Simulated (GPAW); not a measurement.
Input of a GPAW 26.7.0 run:

The input run.py:

```python
from ase import Atoms
from ase.filters import FrechetCellFilter
from ase.io import write
from ase.optimize import BFGS
from ase.units import GPa
from gpaw import GPAW, PW, setup_paths

setup_paths.insert(0, '.')

atoms = Atoms(['Pt', 'Pt', 'S', 'S'],
              cell=[[3.49446173, 0.0, 0.0],
                    [0.0, 3.49446173, 0.0],
                    [0.0, 0.0, 6.11629389]],
              scaled_positions=[[0.0, 0.5, 0.0],
                                [0.5, 0.0, 0.5],
                                [0.0, 0.0, 0.25],
                                [0.0, 0.0, 0.75]],
              pbc=True)

calc = GPAW(mode=PW(600),
            xc='PBEsol',
            kpts={'size': (5, 5, 3), 'gamma': True},
            occupations={'name': 'fermi-dirac', 'width': 0.05},
            nbands=39,
            convergence={'density': 1e-05, 'forces': 0.0001},
            maxiter=150,
            txt='gpaw.txt')
atoms.calc = calc
opt = BFGS(FrechetCellFilter(atoms, scalar_pressure=5 * GPa), trajectory='relax.traj', logfile='-')
done = opt.run(fmax=0.02, steps=60)
calc.write('gs.gpw')
write('result.traj', atoms)
print('Converged:', done)
print('Cell:', atoms.cell.cellpar().round(4))
print('Volume:', round(atoms.get_volume(), 4))
print(atoms.get_scaled_positions().round(5))
```

Potentials or basis: PAW data sets generated in the run's folder for this functional, pw.

Command:

```sh
$ gpaw-setup -f PBEsol Pt S
$ OMP_NUM_THREADS=1 python run.py
```

What does it give for the relaxed cell?

a = 3.407 Å, b = 3.407 Å, c = 6.090 Å, α = 90.00°, β = 90.00°, γ = 90.00°.

Predict the space group after relaxing (to 0.05 Å).

P4_2/mmc (No. 131).

Final structure:
```yaml
crystal:
  lattice:
    - [3.40684, 0.00000, 0.00000]
    - [0.00000, 3.40684, 0.00000]
    - [0.00000, 0.00000, 6.08985]
  atoms:
    - { symbol: Pt, position: [0.00000, 0.50000, 0.00000] }
    - { symbol: Pt, position: [0.50000, 0.00000, 0.50000] }
    - { symbol: S, position: [0.00000, 0.00000, 0.25000] }
    - { symbol: S, position: [0.00000, 0.00000, 0.75000] }
```

Caveat: the real-space grid changes only in steps as the cell moves.

Time and hardware: the PBEsol cell relaxation behind this (4 atoms in its input) needed 6.9 min of wall time on one thread of AMD EPYC 7571. The host was shared, so the time is rough.
